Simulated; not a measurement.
VRu under changes of volume

One of the cells (13.547 Å³/atom); the others are scaled copies at fixed shape and fractional positions:

```
CELL_PARAMETERS angstrom
2.94400 0.00000 0.00000
0.00000 2.94400 0.00000
0.00000 0.00000 3.12600
ATOMIC_POSITIONS crystal
Ru 0.00000 0.00000 0.00000
V 0.50000 0.50000 0.50000
```

| Item | Value |
| --- | --- |
| Program | unnamed code |
| Functional | PBE |
| Potentials or basis | built-in PAW |
| Cutoff | 420 eV (not typed: the program's choice for these potentials) |
| k mesh | 9 × 9 × 9 |
| Occupations | fermi-dirac, width 0.05 eV |
| Spin | collinear spin, ferromagnetic start |
| Starting moments | [1.0, 2.0] μB |

| volume (Å³/atom) | energy over the lowest point (meV/atom) | pressure (GPa) | moment (μB per cell) |
| --- | --- | --- | --- |
| 12.734 | 46.81 | 18.8 | 0.00 |
| 13.005 | 21.04 | 12.1 | 0.00 |
| 13.276 | 5.86 | 6.2 | 0.00 |
| 13.547 | 0.00 | 1.2 | 0.40 |
| 13.818 | 1.65 | -3.4 | 0.53 |
| 14.089 | 10.93 | -7.6 | 0.59 |
| 14.360 | ? | ? | ? |

Task: What does the run at 14.360 Å³/atom give?

Result: Energy over the lowest point 27.01 meV/atom; pressure -11.4 GPa; moment 0.63 μB per cell.

Worked out: A Birch-Murnaghan fit of order 3 (a polynomial in V^(-2/3)) to the other rows has its minimum at 13.61 Å³/atom with B0 = V·E''(V) = 231 GPa and B' = 5.6 at fixed shape and positions, which overstates the stiffness. It gives 26.11 meV/atom at 14.360 Å³/atom, against the run's 27.01, and -dE/dV = -10.7 GPa, against -11.4. The moment follows no smooth curve through the other rows.

Energies are extrapolated to zero smearing.

Caveats: the starting moments weren't kept (some runs).

Time and hardware: 7 timed runs behind this (PBE single point; inputs of 2 atoms) needed 3.3 to 10 s of wall time each (median 8 s), on 2 threads of Arm Neoverse V2. Launch command: `dft run input.yaml --threads 2 --pin off --max-ram 5120MiB --backend cpu --events-out ev --progress --plain --runs-dir out`. The hosts were shared, so the times are rough. The program was a development build.
